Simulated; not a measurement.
Crystal: LiTaO3.

```
CELL_PARAMETERS angstrom
2.57700 1.48783 4.59433
-2.57700 1.48783 4.59433
0.00000 -2.97566 4.59433
ATOMIC_POSITIONS crystal
Ta 0.49910 0.49910 0.49910
Ta 0.99910 0.99910 0.99910
O 0.13630 0.77357 0.38073
O 0.77357 0.38073 0.13630
O 0.38073 0.13630 0.77357
O 0.88073 0.27357 0.63630
O 0.63630 0.88073 0.27357
O 0.27357 0.63630 0.88073
Li 0.21920 0.21920 0.21920
Li 0.71920 0.71920 0.71920
```

* Program: an electronic-structure code
* Task: relaxation of cell and atoms
* Functional: revPBE
* Potentials or basis: built-in PAW
* Cutoff: 420 eV (not typed: the program's choice for these potentials)
* k mesh: 5 × 5 × 5
* Occupations: fermi-dirac, width 0.05 eV
* Spin: no spin polarisation

At the start: volume 10.57 Å³/atom.

**Question.** How do energy, volume and symmetry change on relaxing?

**Answer.** It ends after 12 steps and the volume is 11.10 Å³/atom (+5.0 %); space group R3c (No. 161, to 0.05 Å).

Step by step:
| step | energy change (eV) | largest force (eV/Å) | volume (Å³) |
| --- | --- | --- | --- |
| 1 | 0.0000 | 0.2427 | 105.69 |
| 2 | -0.0860 | 0.1203 | 109.77 |
| 3 | -0.0907 | 0.0775 | 109.98 |
| 4 | -0.0916 | 0.0312 | 110.49 |
| 5 | -0.0918 | 0.0382 | 110.58 |
| 6 | -0.0920 | 0.0414 | 110.60 |
| 7 | -0.0922 | 0.0068 | 110.66 |
| 8 | -0.0924 | 0.0002 | 110.61 |
| 9 | -0.1165 | 0.0009 | 110.61 |
| 10 | -0.1153 | 0.0151 | 111.06 |
| 11 | -0.1156 | 0.0032 | 110.99 |
| 12 | -0.1170 | 0.0032 | 110.99 |

Final structure:
```xyz
10
Lattice="2.6194 1.5123 4.6695 -2.6194 1.5123 4.6695 0.0000 -3.0246 4.6695" Properties=species:S:1:pos:R:3 pbc="T T T"
Ta    0.0000    0.0000    6.9915
Ta    0.0000    0.0000   13.9958
O    -1.6507    0.2419    6.0349
O     1.0348    1.3086    6.0349
O     0.6159   -1.5505    6.0349
O     1.5846   -0.2037    8.3697
O    -0.6159    1.4741    8.3697
O    -0.9687   -1.2704    8.3697
Li    0.0000    0.0000    3.0457
Li    0.0000    0.0000   10.0500
```

Caveat: the plane-wave basis is chosen anew once the cell has moved, so the energies of steps on either side of that aren't comparable; the pressure holds a Pulay correction of +0.6 GPa for the finite cutoff; the PAW data sets come from PBE, with cores solved anew for the run's functional, which leaves a small shift of forces and pressure.

Run time: the revPBE cell relaxation behind this (10 atoms in its input) took 42 s on 4 threads of Arm Neoverse V1, with a peak memory of 0.46 GiB. Launch command: `dft run input.yaml --threads 4 --pin off --max-ram 11264MiB --backend cpu --events-out ev --progress --plain --runs-dir out`. The host was shared, so the time is rough. The program was a development build.
